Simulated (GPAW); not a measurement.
# Ga2O3 in GPAW: the effect of functional

The system is Ga2O3.

```xyz
10
Lattice="2.3179 1.2581 4.4743 -2.5510 1.4287 4.5492 0.0312 -3.0044 4.6137" Properties=species:S:1:pos:R:3 pbc="T T T"
Ga   -0.0777   -0.1081    4.8541
Ga   -0.0329   -0.0594    1.9775
Ga   -0.1181   -0.2075    8.7913
Ga   -0.1558   -0.2684   11.6644
O    -1.1324    1.2958    7.9375
O    -0.8006   -1.7461    8.0079
O     1.5577   -0.0994    7.9207
O     0.9209   -1.6026    5.6984
O     0.6070    1.4082    5.6278
O    -1.7774   -0.2001    5.7061
```

The cell isn't the ideal one: cell sheared at random, sigma 0.03, atoms nudged by 0.01 Å.

Alike in all runs:

| Item | Value |
| --- | --- |
| Program | GPAW 26.7.0 |
| Task | second-harmonic response |
| Cutoff | 550 eV |
| Basis | pw |
| k mesh | 4 × 4 × 4 |
| Occupations | fermi-dirac, width 0.001 eV |
| Spin | no spin polarisation |

| functional | potentials or basis | gap on the mesh (eV) |
| --- | --- | --- |
| AM05 | PAW data sets generated in the run's folder for this functional | 2.71 |
| PBEsol | PAW data sets generated in the run's folder for this functional | 2.63 |
| RPBE | the program's PAW data sets (release 1.2.1) made for this functional | ? |

What does the run with functional RPBE give?

gap on the mesh 2.78 eV.

Caveats: independent particles: no local fields, no excitons, no shift of the gap; the long-wavelength limit can be off by a per cent or two.

A k mesh can miss the band edges.

Runs at the PBE level aren't shown here.

Time and hardware: 3 timed runs behind this (inputs of 10 atoms) needed 14 to 15 min of wall time each, on one thread of Arm Neoverse V2. The hosts were shared with other jobs.
